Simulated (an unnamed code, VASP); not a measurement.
This is a calculation of HCN for VASP 6.6.1.

Contents of INCAR:

```
SYSTEM = HCN
ALGO     = Normal         ! electronic algorithm
EDIFF    = 1E-7           ! SCF threshold, eV
ENCUT    = 520            ! plane-wave cutoff, eV
GGA      = PE             ! functional
ISIF     = 2              ! what is computed and relaxed
ISMEAR   = -1             ! smearing method
LASPH    = .TRUE.         ! aspherical terms in the spheres
LCHARG   = .TRUE.         ! write CHGCAR
LELF     = .TRUE.         ! ELF
LREAL    = .FALSE.        ! projectors in reciprocal space
LVHAR    = .TRUE.       
LWAVE    = .FALSE.        ! write WAVECAR
NBANDS   = 12             ! bands
NELM     = 60             ! most SCF steps
PREC     = Accurate       ! precision mode
SIGMA    = 0.05           ! smearing width, eV
```

The input KPOINTS:

```
k-points
0
G
  8 8 8
  0 0 0
```

POSCAR

```
HCN
1.0
   -2.3160580000      2.3160580000      2.1599010000
    2.3160580000     -2.3160580000      2.1599010000
    2.3160580000      2.3160580000     -2.1599010000
N C H
1 1 1
Direct
    0.2753250000      0.2806140000     -0.0018360000
    0.0031740000      0.0008520000     -0.0025330000
    0.7551220000      0.7625920000      0.0157890000
```

Potentials or basis: VASP PAW PBE potentials, release 64 (N, C, H).

Command:

```bash
$ cat potpaw_PBE.64/N/POTCAR potpaw_PBE.64/C/POTCAR potpaw_PBE.64/H/POTCAR > POTCAR
$ mpirun -np 1 vasp_std > vasp.out
```

Problem. Set up the same calculation for the unnamed code. Potentials there: unnamed-code PAW.

Solution. As run (the cutoff follows the program's own potentials):

Contents of input.yaml:

```yaml
crystal:
  lattice:
    - [-2.316058, 2.316058, 2.159901]
    - [2.316058, -2.316058, 2.159901]
    - [2.316058, 2.316058, -2.159901]
  atoms:
    - { symbol: "N", position: [0.275325, 0.280614, -0.001836] }
    - { symbol: C, position: [0.003174, 0.000852, -0.002533] }
    - { symbol: H, position: [0.755122, 0.762592, 0.015789] }
hamiltonian:
  xc: pbe
  pseudopotentials: { kind: paw }
kpoints:
  mp_grid: { grid: [8, 8, 8] }
scf:
  occupations: { method: fermi_dirac, width: 0.05 }
output:
  forces: true
  stress: true
  eigenvalues: true
```

Potentials or basis: unnamed-code PAW.

Run with:

```bash
$ dft run input.yaml --threads 2 --pin off --max-ram 5120MiB --backend cpu --events-out ev --progress --plain --runs-dir out
```

Both were run:

|  | VASP | unnamed code | unnamed code less VASP |
| --- | --- | --- | --- |
| gap on the k mesh at the Fermi level (eV) | 6.23 | 6.22 | -0.012 |
| least direct gap on the mesh (eV) | 6.60 | 6.59 | -0.012 |
| pressure (GPa) | -4.3 | -4.6 | -0.24 |
| largest component of the traceless stress (GPa) | 9.16 | 9.85 | +0.692 |
| rms of the force components (eV/Å) | 1.563 | 1.701 | +0.1374 |

Atom by atom the forces differ by 0.138 eV/Å (rms over components). With one functional, cell and mesh, what is left measures potentials, basis and numerics.

Caveats: the standard files for N, O and F lose accuracy on very short bonds (VASP); the pressure holds a Pulay correction of +0.4 GPa for the finite cutoff (unnamed code). A k mesh can miss the band edges.

Run times:

|  | VASP | unnamed code |
| --- | --- | --- |
| wall time | not given | 11 s |
| run on | 1 core | 2 threads |
| processor | Intel Xeon 6975P-C (Granite Rapids) | Intel Xeon at 2.5 GHz (Skylake/Cascade Lake) |
| launch command | `mpirun -np 1 vasp_std > vasp.out` | `dft run input.yaml --threads 2 --pin off --max-ram 5120MiB --backend cpu --events-out ev --progress --plain --runs-dir out` |

Each run was timed once on a shared host, so it is rough. A run may also have computed things that aren't shown. The unnamed code was a development build.
